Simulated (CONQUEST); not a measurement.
InP under changes of volume

One of the cells (25.167 Å³/atom); the others are scaled copies at fixed shape and fractional positions:

```xyz
4
Lattice="4.1444 0.0000 0.0000 0.0000 4.1444 0.0000 0.0000 0.0000 5.8610" Properties=species:S:1:pos:R:3 pbc="T T T"
In    0.0000    0.0000    0.0000
In    2.0722    2.0722    2.9305
P     0.0000    2.0722    1.4652
P     2.0722    0.0000    4.3957
```

| Item | Value |
| --- | --- |
| Program | CONQUEST 1.3 |
| Functional | PBE |
| Potentials or basis | PseudoDojo NC PBE, DZ, grid of 40 × 40 × 60 points |
| k mesh | 7 × 7 × 5 |
| Occupations | fermi-dirac, width 0.05 eV |
| Spin | no spin polarisation |

```tsv
volume (Å³/atom)	energy over the lowest point (meV/atom)	pressure (GPa)	gap on the mesh (eV)
23.657	96.39	10.5	1.09
24.160	67.09	8.4	0.96
24.663	43.71	6.5	0.84
25.167	?	?	?
25.670	12.59	3.4	0.60
26.173	4.35	1.9	0.48
26.677	0.00	0.8	0.37
```

Question: What does the run at 25.167 Å³/atom give?

Answer: Energy over the lowest point 25.74 meV/atom; pressure 5.0 GPa; gap on the mesh 0.71 eV.

Worked out: A Birch-Murnaghan fit of order 3 (a polynomial in V^(-2/3)) to the other rows has its minimum at 26.97 Å³/atom, just outside them, with B0 = V·E''(V) = 63 GPa and B' = 3.5. It gives 25.67 meV/atom at 25.167 Å³/atom, against the run's 25.74, and -dE/dV = 4.9 GPa, against 5.0. A straight line through the other rows of the gap, of slope -5.99 eV per unit of ln V, gives 0.72 eV, against the run's 0.71.

Energies are extrapolated to zero smearing.

Caveats: the atomic basis is small; spin-orbit coupling is left out, which moves the levels of the heavy elements; an odd mesh through Γ misses points on the zone boundary, where band edges often lie; the basis of atomic orbitals isn't converged, which shifts pressures, moduli and gaps; the run breaks the cell's symmetry a little (some runs).

Run times: 7 timed runs behind this (PBE equation of state) took 26 to 30 s of wall time each (median 27 s), on one thread of Intel Xeon Platinum 8375C (Ice Lake). Launch command: `Conquest`. The hosts were shared, so the times are rough.
